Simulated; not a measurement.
Runs of the program on InTe. The structure is cubic, space group Fm-3m (No. 225). The conventional cell has a = 6.160 Å, b = 6.160 Å, c = 6.160 Å, α = 90.00°, β = 90.00°, γ = 90.00°. Around Te (site symmetry m-3m) lie 6 In at 3.08 Å. Around In (site symmetry m-3m) lie 6 Te at 3.08 Å.

```tsv
task	level	cell	cutoff (eV)	smearing	gap on the mesh (eV)	pressure (GPa)	relaxed volume (Å³/atom)
relaxation of cell and atoms	BLYP	relaxed	-	fermi-dirac 0.05 eV	-	0.0	(a)
single point	PBE	as given	199	gaussian 0.021 eV	none	3.0	-
single point	PBE	as given	199	gaussian 0.028 eV	none	3.0	-
relaxation of cell and atoms	RPBE+D3(BJ)	relaxed	-	fermi-dirac 0.05 eV	-	0.0	23.96
single point	PBE	as given	199	gaussian 0.023 eV	none	3.0	-
single point	PBE	as given	199	gaussian 0.013 eV	none	3.1	-
```

Alike in all rows: potentials or basis all-electron LAPW, scalar-relativistic; no spin polarisation; k mesh 8 × 8 × 8; basis error allowed 0.001 eV/atom.

**Question.** Fill in the values left out.

**Answer.** (a) 34.31.

Caveats: the volume moved by over 15 % (some runs); the volume moved by +17 % from the deposited cell, more than functionals usually miss (some runs); the volume moved by -18 % from the deposited cell, more than functionals usually miss (some runs).

A k mesh can miss the band edges, and the runs leave out spin-orbit coupling on In, Te.

A gap of «none» marks a metal or a gap under the smearing width.

Wall time of the runs with 2 atoms in the input: PBE single point (4 runs), 8.9 to 10 s each; BLYP cell relaxation, 28 s; RPBE+D3(BJ) cell relaxation, 37 s. They ran on one thread of Arm Neoverse V1. The times give a sense of scale, and aren't a controlled comparison. The hosts were shared, so the times are rough. The program was a development build.
